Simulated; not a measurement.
AgBr, DFT, PBEsol, all-electron LAPW, scalar-relativistic, run on 1 thread of Arm Neoverse V1 on a shared host.

The cell is the one relaxed in the Materials Project (mp-1060967), not relaxed further here; entries there can be hypothetical. The listed cell was then made from it by scaling, straining or moving an atom.

Command: `dft run input.yaml --threads 1 --pin off --max-ram 3072MiB --backend cpu --events-out ev --progress --plain --runs-dir out`

```yaml
crystal:
  lattice:
    - [3.604067, -0.03604067, -0.03604067]
    - [-0.03604067, 3.604067, -0.03604067]
    - [-0.03604067, -0.03604067, 3.604067]
  atoms:
    - { symbol: Ag, position: [0.0, 0.0, 0.0] }
    - { symbol: Br, position: [0.5, 0.5, 0.5] }
kpoints:
  mp_grid: { grid: [10, 10, 10] }
  band_path:
    path:
      - [0.0, 0.0, 0.0]
      - [0.5, 0.0, 0.0]
      - [0.5, -0.5, 0.5]
      - [0.4804921086, -0.5195078914, 0.4804921086]
      - [0.4804921086, 0.4804921086, 0.4804921086]
      - [0.0, 0.0, 0.0]
      - [0.5, -0.5, 0.0]
    npoints: 5
scf:
  occupations: { method: fermi_dirac, width: 0.08 }
hamiltonian:
  xc: pbesol
  pseudopotentials: { kind: all_electron, lapw: { basis_error: 0.0005 } }
output:
  forces: true
  stress: true
  eigenvalues: true
```

(1) How large is the problem that the program sets up?

(2) About how long does it take, and how much memory does it use?

## Answers

(1) 116 irreducible k-points, 287 plane waves at Γ, 27 bands.

(2) 28 s of wall time for 8 SCF iterations, with a peak of 0.48 GiB. Times on shared machines scatter by tens of per cent.
